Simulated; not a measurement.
# NbRu (Pm-3m): reference runs

Reference runs on NbRu: the cell as given and a disturbed copy.

All numbers are computed with an electronic-structure code; they aren't measurements. Logs are shortened: lines on timing, memory, paths and dates and some standing lists are left out, and cuts for length are marked.

### 1 The structure

The structure is cubic, space group Pm-3m (No. 221). Conventional cell: a = 3.184 Å, b = 3.184 Å, c = 3.184 Å, α = 90.00°, β = 90.00°, γ = 90.00°. Ru (site symmetry m-3m) has 8 Nb at 2.76 Å as nearest neighbours. Nb (site symmetry m-3m) is surrounded by 8 Ru at 2.76 Å.

### 2 Single point, PBEsol

input.yaml reads:

```yaml
crystal:
  lattice:
    - [3.184, 0.0, 0.0]
    - [0.0, 3.184, 0.0]
    - [0.0, 0.0, 3.184]
  atoms:
    - { symbol: Ru, position: [0.5, 0.5, 0.5] }
    - { symbol: Nb, position: [0.0, 0.0, 0.0] }
hamiltonian:
  xc: pbesol
  pseudopotentials: { kind: paw }
kpoints:
  mp_grid: { grid: [8, 8, 8] }
scf:
  occupations: { method: fermi_dirac, width: 0.05 }
output:
  forces: true
  stress: true
  eigenvalues: true
```

Potentials or basis: built-in PAW.

Command:

```
$ dft run input.yaml --threads 2 --pin off --max-ram 5632MiB --backend cpu --events-out ev --progress --plain --runs-dir out
```

The log of the run:

```text
Warning: RAYON_NUM_THREADS=2 ignored (pool sized by the plan → 2); use --threads N
Engine: dft, aarch64-unknown-linux-gnu
Pseudopotentials: kind: paw
Pseudopotential: Ru, paw, valence charge 16, recommended cutoff 420 eV (normal), Ru.paw
Pseudopotential: Nb, paw, valence charge 13, recommended cutoff 420 eV (normal), Nb.paw
Functional definition: PBEsol
  exchange = pbesol_x
  correlation = pbesol_c
Crystal: 2 atoms, lattice volume = 32.279 Å³
Basis set: ecut = 420 eV, 619 PW (Γ), exchange–correlation on 48×48×48 points (8 copies of the dense FFT grid, shifted against one another)
Bands: 19, of which v1, the nominal top of the filled ones, is band 15 counted from 1 (14 counted from 0)
Symmetry: 48 space group operations
Space group: Pm-3m (ITA 221), of the structure as read, at distance tolerance 3.2e-5 Å
k-points: 35 of 512
Non-local potential: Ru, projectors of the file, l = 0: 3, l = 1: 2, l = 2: 2, l = 3: 1
Non-local potential: Nb, projectors of the file, l = 0: 3, l = 1: 2, l = 2: 2, l = 3: 1
PAW form: soft (Blöchl's): semilocal exchange-correlation on the pseudo side does not see the compensation charge
PAW frozen core: Ru, regenerated for the run's functional, and the local potential with it (the file was generated under x = pbe(κ = 0.804, μ = 0.2195149727645171), c = pbe(β = 0.06672455060314922))
PAW frozen core: Nb, regenerated for the run's functional, and the local potential with it (the file was generated under x = pbe(κ = 0.804, μ = 0.2195149727645171), c = pbe(β = 0.06672455060314922))
PAW one-centre angular grid: Ru, 590 points (default); XC on 64 Gauss nodes
PAW one-centre angular grid: Nb, 590 points (default); XC on 64 Gauss nodes
Initial density: superposition of atomic densities (neutral atoms: chi_scale 0, normalization atom), corrected by the library's trained network
Initial wavefunctions: pseudopotential atomic-orbital guess
Functional: x = pbesol(κ = 0.804, μ = 0.12345679012345678), c = pbesol(β = 0.046)
SCF iter   1: F=—  HF=-10312.209180 eV  |F-HF|=—  |Δ(HF+E_count)|=         —  Δρ=7.25e-3  dr2=1.74e-2  ethr=1.77e-3  ⟨swp⟩=5.0  Hψ=2810  notcnv=0
preconditioner: auto → none  [metal: Δε(μ)=0.018 eV  Ē_g=4.951 eV  σ=0.050 eV  W_gap=0.09  n_scr=6 (ndim 8)  ℏωp=23.6 eV  f_vac=0.000  D(μ)=3.91/eV (n_scr^D=56)  sad-step TF]
SCF iter   2: F=—  HF=-10312.207874 eV  |F-HF|=—  |Δ(HF+E_count)|=   1.31e-3  Δρ=3.71e-3  dr2=4.40e-3  ethr=6.00e-5  ⟨swp⟩=2.2  Hψ=1122  notcnv=0
SCF iter   3: F=—  HF=-10312.207159 eV  |F-HF|=—  |Δ(HF+E_count)|=   7.14e-4  Δρ=2.75e-4  dr2=1.30e-5  ethr=1.52e-5  ⟨swp⟩=2.1  Hψ=872  notcnv=0
SCF iter   4: F=—  HF=-10312.207158 eV  |F-HF|=—  |Δ(HF+E_count)|=   1.16e-6  Δρ=4.96e-5  dr2=5.73e-7  ethr=4.47e-8  ⟨swp⟩=2.0  Hψ=1169  notcnv=0
iter 5 did not close the SCF: its close was put off for the readings that it lacked (scf_convergence_deferred on its scf_iter line)
SCF iter   5: F=-10312.207158 eV  HF=-10312.207158 eV  |F-HF|=1.28e-8  |Δ(HF+E_count)|=   1.02e-7  Δρ=7.01e-6  dr2=1.65e-8  ethr=1.98e-9  ⟨swp⟩=1.7  Hψ=887  notcnv=0
SCF iter   6: F=-10312.207158 eV  HF=-10312.207158 eV  |F-HF|=6.22e-10  |Δ(HF+E_count)|=   3.84e-9  Δρ=1.27e-6  dr2=6.82e-10  ethr=5.68e-11  ⟨swp⟩=1.9  Hψ=2042  notcnv=0
SCF 1 converged in 6 iterations: F = -10312.207158 eV  dr2 = 6.82e-10
SCF converged after 6 iterations
Free energy (F): -10312.207158 eV
Harris-Foulkes:  -10312.207158 eV  (|F-HF|=6.22e-10)
Internal energy: -10312.175446 eV  (E = F + TS)
E sigma→0 (E₀):  -10312.191302 eV
Entropy (-TS):   -0.031712 eV (-15.856 meV/atom)
Fermi energy:    20.367545 eV
--- Per-component energies (eV) ---
  E_band       = -155.808792
  E_kinetic    = 907.617019
  E_local      = -2101.118903  (includes V_loc(G=0)·N_el)
  E_nonlocal   = 465.541160
  E_hartree    = 676.992898
  E_xc         = -363.434704
  E_vxc        = -450.454170  (∫ρ·V_xc dr)
  E_paw        = -6417.116729  (= ΣΔE_a)
  E_vpaw       = -331.379367  (= ΣTr[D̂ρ^β])
  E_aug_tail   = -0.000196  (compensation charges beyond the density's cutoff)
  E_ewald      = -3481.097996
  E_core_change = 0.442005  (= ΣΔE_core)
  E_smearing   = -0.031712  (= −TS)
  E_closure    = 0.000000  (closes the sum)
  Σ components = -10312.207158   (vs F -10312.207158, Δ=0.00e0)
--- Forces (eV/Å), atoms counted from 1 ---
  atom   1  Ru     0.00000000    -0.00000000    -0.00000000
  atom   2  Nb     0.00000000     0.00000000     0.00000000
  max |Σ_I F_I| component: 7.01e-29 eV/Å
--- Stress (GPa, compression-positive) ---
       -9.605576       0.000000       0.000000
        0.000000      -9.605576       0.000000
        0.000000       0.000000      -9.605576
  P = ⅓ Tr σ = -9.6056 GPa (-96.056 kbar)
--- Band table (eV; the first three rows and the last of 35) ---
  k-point 0: bands = ["-52.6317", "-35.1227", "-22.6232", "-22.6232", "-22.6232", "-11.0269", "-11.0269", "-11.0269", "12.7951", "14.7221", "14.7221", "18.1090", "18.1090", "18.1090", "21.1877", "21.1877", "23.7419", "23.7419", "23.7419"]
  k-point 1: bands = ["-52.6306", "-35.1191", "-22.6358", "-22.6211", "-22.6211", "-11.0857", "-11.0260", "-11.0260", "13.1225", "14.8866", "14.9816", "18.0876", "18.0876", "18.2191", "20.8277", "21.3190", "22.9477", "22.9477", "23.5247"]
  k-point 2: bands = ["-52.6282", "-35.1106", "-22.6660", "-22.6160", "-22.6160", "-11.2254", "-11.0238", "-11.0238", "14.0205", "15.3658", "15.6285", "18.0708", "18.0708", "18.5210", "19.9077", "21.6063", "21.6067", "21.6067", "22.9740"]
  k-point 34: bands = ["-52.6116", "-35.0347", "-22.7007", "-22.7007", "-22.7007", "-11.3407", "-11.3407", "-11.3407", "16.9556", "16.9556", "16.9556", "17.5027", "17.5027", "17.5027", "20.1896", "20.1896", "23.6988", "23.6988", "27.2897"]
```

It took 0.69 s on 2 threads of Arm Neoverse V2, shared host; peak memory 0.3 GiB.

Results:

| Item | Value |
| --- | --- |
| Free energy | -10312.2072 eV |
| Pressure | -9.6 GPa |
| Band gap on the k mesh | none (metal or under the smearing width) |

Caveat: the PAW data sets come from PBE, with cores solved anew for the run's functional, which leaves a small shift of forces and pressure.

### 3 Single point, PBEsol (atoms moved at random, drawn with an rms of 0.05 Å)

input.yaml: that of step 2 with these lines changed.

```diff
@@ -6,4 +6,4 @@
   atoms:
-    - { symbol: Ru, position: [0.5, 0.5, 0.5] }
-    - { symbol: Nb, position: [0.0, 0.0, 0.0] }
+    - { symbol: Ru, position: [0.503588, 0.50824, 0.509445] }
+    - { symbol: Nb, position: [0.00849, -9.6e-05, 0.000951] }
 hamiltonian:
@@ -19 +19,5 @@
   eigenvalues: true
+  write_density: true
+  write_potential: true
+  elf: true
+  volumetric_format: npy
```

Potentials or basis: built-in PAW.

Command:

```
$ dft run input.yaml --threads 2 --pin off --max-ram 5632MiB --backend cpu --events-out ev --progress --plain --runs-dir out
```

The log of the run:

```text
Warning: RAYON_NUM_THREADS=2 ignored (pool sized by the plan → 2); use --threads N
[... 7 set-up lines as earlier in the session ...]
Crystal: 2 atoms, lattice volume = 32.279 Å³
Basis set: ecut = 420 eV, 619 PW (Γ), exchange–correlation on 48×48×48 points (8 copies of the dense FFT grid, shifted against one another)
Bands: 19, of which v1, the nominal top of the filled ones, is band 15 counted from 1 (14 counted from 0)
Symmetry: 1 space group operations
Space group: P1 (ITA 1), of the structure as read, at distance tolerance 3.2e-5 Å
k-points: 260 of 512 (time reversal used)
[... 10 set-up lines as earlier in the session ...]
SCF iter   1: F=—  HF=-10312.207814 eV  |F-HF|=—  |Δ(HF+E_count)|=         —  Δρ=7.39e-3  dr2=1.87e-2  ethr=1.77e-3  ⟨swp⟩=5.1  Hψ=20343  notcnv=0
preconditioner: auto → none  [metal: Δε(μ)=0.003 eV  Ē_g=4.955 eV  σ=0.050 eV  W_gap=0.02  n_scr=6 (ndim 8)  ℏωp=23.6 eV  f_vac=0.000  D(μ)=3.91/eV (n_scr^D=56)  sad-step TF]
SCF iter   2: F=—  HF=-10312.206508 eV  |F-HF|=—  |Δ(HF+E_count)|=   1.31e-3  Δρ=3.83e-3  dr2=5.00e-3  ethr=6.46e-5  ⟨swp⟩=2.0  Hψ=8054  notcnv=0
SCF iter   3: F=—  HF=-10312.205780 eV  |F-HF|=—  |Δ(HF+E_count)|=   7.27e-4  Δρ=3.11e-4  dr2=2.15e-5  ethr=1.72e-5  ⟨swp⟩=2.2  Hψ=6272  notcnv=0
SCF iter   4: F=—  HF=-10312.205780 eV  |F-HF|=—  |Δ(HF+E_count)|=   1.04e-8  Δρ=7.54e-5  dr2=2.25e-6  ethr=7.43e-8  ⟨swp⟩=2.0  Hψ=8703  notcnv=0
SCF iter   5: F=—  HF=-10312.205780 eV  |F-HF|=—  |Δ(HF+E_count)|=   4.00e-7  Δρ=2.97e-5  dr2=3.76e-7  ethr=7.76e-9  ⟨swp⟩=2.3  Hψ=7991  notcnv=0
SCF iter   6: F=-10312.205780 eV  HF=-10312.205780 eV  |F-HF|=2.83e-9  |Δ(HF+E_count)|=   9.36e-8  Δρ=4.43e-6  dr2=4.58e-9  ethr=3.45e-10  ⟨swp⟩=8.1  Hψ=28546  notcnv=0
SCF 1 converged in 6 iterations: F = -10312.205780 eV  dr2 = 4.58e-9
SCF converged after 6 iterations
Free energy (F): -10312.205780 eV
Harris-Foulkes:  -10312.205780 eV  (|F-HF|=2.83e-9)
Internal energy: -10312.174231 eV  (E = F + TS)
E sigma→0 (E₀):  -10312.190006 eV
Entropy (-TS):   -0.031548 eV (-15.774 meV/atom)
Fermi energy:    20.363860 eV
--- Per-component energies (eV) ---
  E_band       = -155.811120
  E_kinetic    = 907.662834
  E_local      = -2101.820565  (includes V_loc(G=0)·N_el)
  E_nonlocal   = 465.558805
  E_hartree    = 677.324518
  E_xc         = -363.445032
  E_vxc        = -450.468036  (∫ρ·V_xc dr)
  E_paw        = -6417.125081  (= ΣΔE_a)
  E_vpaw       = -331.391065  (= ΣTr[D̂ρ^β])
  E_aug_tail   = -0.000195  (compensation charges beyond the density's cutoff)
  E_ewald      = -3480.771521
  E_core_change = 0.442005  (= ΣΔE_core)
  E_smearing   = -0.031548  (= −TS)
  E_closure    = 0.000000  (closes the sum)
  Σ components = -10312.205780   (vs F -10312.205780, Δ=0.00e0)
--- Forces (eV/Å), atoms counted from 1 ---
  atom   1  Ru     0.02617154    -0.04416088    -0.04497143
  atom   2  Nb    -0.02617444     0.04416559     0.04497606
  max |Σ_I F_I| component: 4.71e-6 eV/Å
--- Stress (GPa, compression-positive) ---
       -9.477570      -0.021846      -0.022324
       -0.021846      -9.532412       0.039903
       -0.022324       0.039903      -9.535293
  P = ⅓ Tr σ = -9.5151 GPa (-95.151 kbar)
--- Band table (eV; the first three rows and the last of 260) ---
  k-point 0: bands = ["-52.6332", "-35.1189", "-22.6258", "-22.6248", "-22.6241", "-11.0240", "-11.0237", "-11.0231", "12.7960", "14.7204", "14.7228", "18.1021", "18.1117", "18.1119", "21.1802", "21.1859", "23.7340", "23.7345", "23.7501"]
  k-point 1: bands = ["-52.6322", "-35.1154", "-22.6374", "-22.6233", "-22.6225", "-11.0825", "-11.0229", "-11.0224", "13.1234", "14.8846", "14.9818", "18.0845", "18.0905", "18.2171", "20.8221", "21.3125", "22.9496", "22.9510", "23.5260"]
  k-point 2: bands = ["-52.6297", "-35.1068", "-22.6676", "-22.6182", "-22.6174", "-11.2223", "-11.0207", "-11.0203", "14.0214", "15.3612", "15.6286", "18.0672", "18.0729", "18.5158", "19.9009", "21.5761", "21.6169", "21.6384", "22.9800"]
  k-point 259: bands = ["-52.6131", "-35.0309", "-22.7035", "-22.7024", "-22.7018", "-11.3378", "-11.3375", "-11.3370", "16.9523", "16.9532", "16.9539", "17.5040", "17.5064", "17.5117", "20.1869", "20.1872", "23.7004", "23.7006", "27.2781"]
```

rho_z.tsv:

```text
# z_ang	rho[e/angstrom^3]
# format = dft-planar-average/11
# lattice	3.184000000	0.000000000	0.000000000
# lattice	0.000000000	3.184000000	0.000000000
# lattice	0.000000000	0.000000000	3.184000000
# sites	2
# site	44	1.603424192	1.618236160	1.622072880
# site	41	0.027032160	-0.000305664	0.003027984
0.000000	1.017223e0
0.132667	9.973801e-1
0.265333	9.301941e-1
0.398000	8.098474e-1
0.530667	6.625891e-1
0.663333	5.400640e-1
[... 16 lines left out ...]
2.918667	9.317595e-1
3.051333	9.981769e-1
```

Wall time 7.9 s (2 threads of Arm Neoverse V2, shared host); peak memory 0.45 GiB.

What came out:

```yaml
Free_energy: -10312.2058 eV
Pressure: -9.5 GPa
Largest_force: 0.068 eV/Å
Band_gap_on_the_k_mesh: none (metal or under the smearing width)
```

Forces on the atoms (eV/Å):
```
Ru   0.026 -0.044 -0.045
Nb  -0.026  0.044  0.045
```

Caveat: the PAW data sets come from PBE, with cores solved anew for the run's functional, which leaves a small shift of forces and pressure.
